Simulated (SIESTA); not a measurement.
# Mg3Si under changes of volume

One of the cells (20.451 Å³/atom); the others are scaled copies at fixed shape and fractional positions:

```
Si Mg
1.0
     3.14796    0.00000    0.00000
     0.00000    4.96788    0.00000
     0.00000    0.00000    5.23075
Si Mg
1 3
Cartesian
  1.5740 0.0000 0.8598
  1.5740 2.4839 4.4011
  0.0000 2.4839 1.7077
  0.0000 0.0000 3.4930
```

The cell comes from a database or a generator and needn't be the stable form of this composition.

```yaml
Program: SIESTA 5.4.2
Functional: PBE
Potentials_or_basis: PseudoDojo 0.4 standard (PBE files)
Basis: DZP (energy shift 0.003 Ry; two zetas on semicore shells)
Grid_cutoff: 800 Ry
Energy_shift: 0.003 Ry
k_mesh: 9 × 6 × 5
Occupations: fermi-dirac, width 0.05 eV
Spin: no spin polarisation
```

```tsv
volume (Å³/atom)	energy over the lowest point (meV/atom)	pressure (GPa)	largest force (eV/Å)
18.847	?	?	?
19.248	18.82	4.0	0.068
19.649	10.20	2.9	0.061
20.451	1.04	0.9	0.044
20.852	0.00	0.0	0.039
21.252	1.11	-0.8	0.034
```

Q: What does the run at 18.847 Å³/atom give?

A: Energy over the lowest point 30.45 meV/atom; pressure 5.3 GPa; largest force 0.075 eV/Å.

Worked out: A Birch-Murnaghan fit of order 3 (a polynomial in V^(-2/3)) to the other rows has its minimum at 20.84 Å³/atom with B0 = V·E''(V) = 44 GPa and B' = 3.6 at fixed shape and positions, which overstates the stiffness. It gives 30.45 meV/atom at 18.847 Å³/atom, against the run's 30.45, and -dE/dV = 5.3 GPa, against 5.3.

Energies are extrapolated to zero smearing.

Caveats: the basis of atomic orbitals isn't converged, which shifts pressures, moduli and gaps.

Time and hardware: 6 timed runs behind this (PBE single point; inputs of 4 atoms) took 42 to 50 s of wall time each (median 47 s), on one thread of AMD EPYC 9R45 (Zen 5). Launch command of the longest: `siesta Mg3Si.fdf > Mg3Si.out 2>&1`. The hosts were shared, so the times are rough.
